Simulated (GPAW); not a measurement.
# ZnSe2 (Pa-3) in GPAW: equation of state

How stiff is ZnSe2 in PBEsol, and what volume does it want? The cell is scaled to several volumes.

Program: GPAW 26.7.0. These are calculated values, not measurements. Logs are shortened: lines on timing, memory, paths and dates and some standing lists are left out, and cuts for length are marked. The log counts tension as positive stress, the text compression.

### 1 The crystal as given

Symmetry: Pa-3, No. 205, cubic system. The conventional cell has a = 6.374 Å, b = 6.374 Å, c = 6.374 Å, α = 90.00°, β = 90.00°, γ = 90.00°. Around Se (site symmetry 3) lie 1 Se at 2.40 Å and 3 Zn at 2.68 Å. Zn (site symmetry -3) has 6 Se at 2.68 Å as nearest neighbours.

The cell comes from a database or a generator and needn't be the stable form of this composition.

### 2 Equation of state, PBEsol

run.py

```python
from ase import Atoms
from ase.eos import EquationOfState
from ase.io import Trajectory
from ase.units import GPa
from gpaw import GPAW, PW, setup_paths

setup_paths.insert(0, '.')

atoms = Atoms(['Se', 'Se', 'Se', 'Se', 'Se', 'Se', 'Se', 'Se', 'Zn', 'Zn', 'Zn', 'Zn'],
              cell=[[6.374129, 0.0, 0.0],
                    [0.0, 6.374129, 0.0],
                    [0.0, 0.0, 6.374129]],
              scaled_positions=[[0.391477, 0.391477, 0.391477],
                                [0.608523, 0.891477, 0.108523],
                                [0.108523, 0.608523, 0.891477],
                                [0.891477, 0.108523, 0.608523],
                                [0.608523, 0.608523, 0.608523],
                                [0.391477, 0.108523, 0.891477],
                                [0.891477, 0.391477, 0.108523],
                                [0.108523, 0.891477, 0.391477],
                                [0.0, 0.0, 0.0],
                                [0.0, 0.5, 0.5],
                                [0.5, 0.0, 0.5],
                                [0.5, 0.5, 0.0]],
              pbc=True)

traj = Trajectory('eos.traj', 'w')
volumes, energies = [], []
for x in [0.94, 0.96, 0.98, 1.0, 1.02, 1.04, 1.06]:
    a = atoms.copy()
    a.set_cell(atoms.cell * x**(1 / 3), scale_atoms=True)
    calc = GPAW(mode=PW(600),
                xc='PBEsol',
                kpts={'size': (4, 4, 4), 'gamma': True},
                occupations={'name': 'fermi-dirac', 'width': 0.05},
                nbands=76,
                convergence={'density': 1e-05, 'energy': 1e-05},
                maxiter=150,
                txt=f'eos-{x:.2f}.txt')
    a.calc = calc
    energies.append(a.get_potential_energy(force_consistent=True))
    volumes.append(a.get_volume())
    p = -a.get_stress()[:3].mean() / GPa
    calc.write(f'eos-{x:.2f}.gpw')
    traj.write(a)
    print(f'{x:.2f} {volumes[-1]:10.4f} A^3 {energies[-1]:14.6f} eV {p:9.3f} GPa', flush=True)

v0, e0, B = EquationOfState(volumes, energies, eos='birchmurnaghan').fit()
print(f'V0 = {v0:.4f} A^3, E0 = {e0:.6f} eV, B0 = {B / GPa:.2f} GPa')
```

Potentials or basis: PAW data sets generated in the run's folder for this functional, pw.

Command:

```
gpaw-setup -f PBEsol Se Zn
OMP_NUM_THREADS=1 python run.py
```

Output:

```text
__  _  _
 | _ |_)|_||  |
 |__||  | ||/\| - 26.7.0

Input parameters:
  mode=PW(ecut=600.0),
  convergence={'density': 1e-05, 'energy': 1e-05},
  kpts=MonkhorstPack(size=(4, 4, 4), gamma=True),
  maxiter=150,
  nbands=76,
  occupations=Occupations(name='fermi-dirac', width=0.05),
  xc=XC(name='PBEsol')

Diagonalizing LCAO Hamiltonian
Converting LCAO to pw mode
     .--------------.
    /|              |
   / Se             |
  /  |              |
 *   | Se           |
 |   |Se     Se     |
 | Zn|              |
 |   |  Se     Se   |
 |   .---Zn---Se----.
 |  /              /
 | /       Zn   Se/
 |/              /
 Zn-------------*

Atoms  # Å, Bohr magnetons
|    | symbol |        x |        y |        z |    initial magnetic moments |
|----|--------|----------|----------|----------|-----------------------------|
|  0 |     Se | 2.444386 | 2.444386 | 2.444386 | ( 0.0000,  0.0000,  0.0000) |
|  1 |     Se | 3.799623 | 5.566390 | 0.677619 | ( 0.0000,  0.0000,  0.0000) |
|  2 |     Se | 0.677619 | 3.799623 | 5.566390 | ( 0.0000,  0.0000,  0.0000) |
|  3 |     Se | 5.566390 | 0.677619 | 3.799623 | ( 0.0000,  0.0000,  0.0000) |
|  4 |     Se | 3.799623 | 3.799623 | 3.799623 | ( 0.0000,  0.0000,  0.0000) |
|  5 |     Se | 2.444386 | 0.677619 | 5.566390 | ( 0.0000,  0.0000,  0.0000) |
|  6 |     Se | 5.566390 | 2.444386 | 0.677619 | ( 0.0000,  0.0000,  0.0000) |
|  7 |     Se | 0.677619 | 5.566390 | 2.444386 | ( 0.0000,  0.0000,  0.0000) |
|  8 |     Zn | 0.000000 | 0.000000 | 0.000000 | ( 0.0000,  0.0000,  0.0000) |
|  9 |     Zn | 0.000000 | 3.122004 | 3.122004 | ( 0.0000,  0.0000,  0.0000) |
| 10 |     Zn | 3.122004 | 0.000000 | 3.122004 | ( 0.0000,  0.0000,  0.0000) |
| 11 |     Zn | 3.122004 | 3.122004 | 0.000000 | ( 0.0000,  0.0000,  0.0000) |

Unit cell  # Å
| periodic |        x |        y |        z |  lengths |    angles |
|----------|----------|----------|----------|----------|-----------|
|      yes | 6.244008 | 0.000000 | 0.000000 | 6.244008 | 90.000000 |
|      yes | 0.000000 | 6.244008 | 0.000000 | 6.244008 | 90.000000 |
|      yes | 0.000000 | 0.000000 | 6.244008 | 6.244008 | 90.000000 |

Number of symmetries: 6
Symmetry operations  # r_c * U_cc + t_c -> r_c
|   | kind |            matrix            |
|---|------|------------------------------|
| 0 |  E   |  1, 0, 0,  0, 1, 0,  0, 0, 1 |
| 1 |  C3  |  0, 1, 0,  0, 0, 1,  1, 0, 0 |
| 2 |  C3  |  0, 0, 1,  1, 0, 0,  0, 1, 0 |
| 3 |  S6  |  0, 0,-1, -1, 0, 0,  0,-1, 0 |
| 4 |  S6  |  0,-1, 0,  0, 0,-1, -1, 0, 0 |
| 5 |  i   | -1, 0, 0,  0,-1, 0,  0, 0,-1 |

BZ-sampling:
  Number of BZ points: 64
  Number of IBZ points: 14

  Monkhorst-Pack size: [4, 4, 4]
  Monkhorst-Pack shift: [0.125, 0.125, 0.125]

K-points  # in reciprocal-cell coordinates
|     |                                coordinates |     weight |
|-----|--------------------------------------------|------------|
|   0 | (  0.00000000,   0.00000000,   0.00000000) | 0.01562500 |
|   1 | (  0.25000000,   0.00000000,  -0.25000000) | 0.09375000 |
|   2 | (  0.25000000,   0.00000000,   0.00000000) | 0.09375000 |
|   3 | (  0.25000000,   0.25000000,  -0.25000000) | 0.09375000 |
|   4 | (  0.25000000,   0.25000000,   0.00000000) | 0.09375000 |
|   5 | (  0.25000000,   0.25000000,   0.25000000) | 0.03125000 |
|   6 | (  0.50000000,   0.00000000,   0.00000000) | 0.04687500 |
|   7 | (  0.50000000,   0.00000000,   0.25000000) | 0.09375000 |
|   8 | (  0.50000000,   0.25000000,  -0.25000000) | 0.09375000 |
|   9 | (  0.50000000,   0.25000000,   0.00000000) | 0.09375000 |
| ... |                                            |            |
|  13 | (  0.50000000,   0.50000000,   0.50000000) | 0.01562500 |

Plane wave coefficients: 8217
Cutoff: 600.0 eV

Spin-components: 1 (collinear spins)
Bands:           76
Projectors:      64
Spin-degeneracy: 2
Datatype:        complex128

Parallelization:
  kpt:    1
  domain: 1
  band:   1

Density:
  Valence electrons: 96.0
  Components: 1
  Grid points: [36 36 36]
  Charge: 0.0  # |e|

Potential:
  Grid points: [36 36 36]

species:
  Se:
    name:    Selenium
    Z:       34.0
    valence: 6
    core:    28
    charge:  0.0  # [|e|]
    compensation charges:
      type: gauss
      rc: 0.27  # [Å]
      lmax: 2
    cutoffs:
      filter: 1.77  # [Å]
      core: 2.67  # [Å]
    projectors
    | kind |    occ | energy [eV] | rcut [Å] |
    |------|--------|-------------|----------|
    |   4s |  2.000 |     -17.281 |    0.847 |
    |   4p |  4.000 |      -6.511 |    1.005 |
    |    s |        |       9.930 |    0.847 |
    |    p |        |      20.700 |    1.005 |
    |    d |        |       0.000 |    0.847 |

    Using partial waves for Se as LCAO basis

  Zn:
    name:    Zinc
    Z:       30.0
    valence: 12
    core:    18
    charge:  0.0  # [|e|]
    compensation charges:
      type: gauss
      rc: 0.37  # [Å]
      lmax: 2
    cutoffs:
      filter: 2.14  # [Å]
      core: 2.28  # [Å]
    projectors
    | kind |    occ | energy [eV] | rcut [Å] |
    |------|--------|-------------|----------|
    |   4s |  2.000 |      -5.996 |    1.286 |
    |   4p |  0.000 |      -1.076 |    1.270 |
    |   3d | 10.000 |     -10.170 |    1.180 |
    |    s |        |      21.215 |    1.286 |
    |    p |        |      26.135 |    1.270 |
    |    d |        |      17.041 |    1.180 |

    Using partial waves for Zn as LCAO basis

Reference energy: -723757.635281  # eV

eigensolver:
  PPCG
  Converge bands: occupied
  niter=2

density mixing:
  MSR1-Mixer
  Pratt-step length: 0.05
  Maximum mixing coefficient: 0.75
  Old densities: 10
  SVD Regularization: 0.005
  Good broyden scale: 1.0
  Trust region scale: 1.0
  Backstep threshold: 4.0
  History deletion threshold: 6.0
  Fourier metric: weight=20.0, sigma=0.015

occupation numbers:
  Fermi-Dirac:
    width: 0.0500  # eV

poisson solver:
  ecut: 4800.0  # eV

xc functional:
  name: PBEsol with 2 nearest neighbor stencil

convergence criteria:
- Maximum integral of absolute [dens]ity change: 1e-05 electrons / valence electron
- Maximum [total energy] change in last 3 cyles: 1e-05 eV / valence electron
- Maximum integral of absolute [eigenst]ate change: 4e-08 eV^2 / valence electron
maximum number of iterations: 150

SCF iterations
|iter     | |      energy | eigst |  dens |
|---------|-|-------------|-------|-------|
|iter:   1| |  -41.915501 | +0.87 |       |
|iter:   2| |  -42.101846 | -0.33 | -1.24 |
|iter:   3| |  -41.996107 | -0.88 | -1.28 |
|iter:   4| |  -41.486335 | -1.50 | -1.53 |
|iter:   5| |  -41.457931 | -1.79 | -1.84 |
|iter:   6| |  -41.458793 | -2.97 | -2.62 |
|iter:   7| |  -41.458927 | -4.17 | -3.09 |
|iter:   8| |  -41.458900c| -4.75 | -3.55 |
|iter:   9| |  -41.458904c| -5.54 | -3.98 |
|iter:  10| |  -41.458905c| -6.38 | -4.78 |
|iter:  11| |  -41.458905c| -7.36 | -5.34c|
|iter:  12| |  -41.458905c| -7.96c| -5.70c|

Converged in 12 steps
Energy contributions relative to reference atoms: (reference = -723757.635281)

Energy contributions:
  Kinetic:          72.269808
  Coulomb:         -60.628115
  Zero:             -0.175202
  External:          0.000000
  Xc:              -52.925350
  Entropy:          -0.000092
  Spinorbit:         0.000000
  ----------------------------
  Free energy:     -41.458951
  Extrapolated:    -41.458905

dipole moment: (-23.530979, -23.530979, -23.530979)  # |e|*Ang

Fermi level: 6.900
Eigenvalues  # (at kpt = [0.000, 0.000, 0.000])
| band index |      eig [eV] | occ [0-2] |
|------------|---------------|-----------|
|          0 |        -9.202 |     2.000 |
|        ... |               |           |
|         40 |         3.555 |     2.000 |
|         41 |         3.555 |     2.000 |
|         42 |         3.555 |     2.000 |
|         43 |         5.736 |     2.000 |
|         44 |         5.736 |     2.000 |
|         45 |         5.736 |     2.000 |
[... 8 lines left out ...]
|         54 |        11.103 |     0.000 |
|         55 |        11.103 |     0.000 |
|        ... |               |           |
|         75 |        17.148 |     0.000 |

Gap: 0.756 eV
Transition (v -> c):
  (s=0, k=0, n=47, [0.00, 0.00, 0.00]) -> (s=0, k=3, n=48, [0.25, 0.25, -0.25])
Direct/indirect transitions are different
Direct gap: 0.967 eV
Transition at: (s=0, k=0, n=47, [0.00, 0.00, 0.00])

Stress tensor  # eV/Ang^3
|         x |         y |         z |
|-----------|-----------|-----------|
| -0.001368 |  0.000000 |  0.000000 |
|  0.000000 | -0.001368 |  0.000000 |
|  0.000000 |  0.000000 | -0.001368 |

# Writing to eos-0.94.gpw (mode='')
```

Run time: 24 min. Hardware: 1 thread of Arm Neoverse V2, shared host; peak memory 0.96 GiB.

What came out:

* Equilibrium volume: 20.35 Å³/atom (rough: see the caveat)
* Bulk modulus at fixed shape and positions: 76 GPa (rough)

Energy against volume, from the lowest point:
```tsv
volume (Å³/atom)	energy (meV/atom)
20.287	0.00
20.718	1.48
21.150	6.88
21.581	15.78
22.013	27.75
22.445	42.46
22.876	59.61
```

Caveat: the minimum lies near or beyond the end of the volumes run; the cell was scaled at fixed shape and fractional positions, which overstates the stiffness of a crystal with free parameters, most of all of layers and chains.
